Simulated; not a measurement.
GeSe:

```xyz
2
Lattice="0.0000 2.8085 2.8085 2.8085 0.0000 2.8085 2.8085 2.8085 0.0000" Properties=species:S:1:pos:R:3 pbc="T T T"
Se    2.8085    2.8085    2.8085
Ge    0.0000    0.0000    0.0000
```

Measurements of this composition are mostly on another form, of space group No. 62.

Program: an electronic-structure code. Alike in all runs: potentials or basis built-in PAW; cell as given; k mesh 4 × 4 × 4; cutoff (eV) 420; smearing fermi-dirac 0.05 eV; the mesh is coarse, so values aren't converged. Hardware: 1 × NVIDIA H100 80GB HBM3 with 2 threads of AMD EPYC 7R13 Processor (Zen 3), on a shared host.

Question: Order these runs on this cell by their wall time, lowest first.
A. task single point; level PBE0; spin SOC, no magnetisation
B. task single point; level PBEsol0; spin off
C. task band structure; level HSE03; spin off; points for each segment of the path 4

Answer: B (15 s), C (31 s), A (87 s).

Caveats: all runs use coarse meshes.
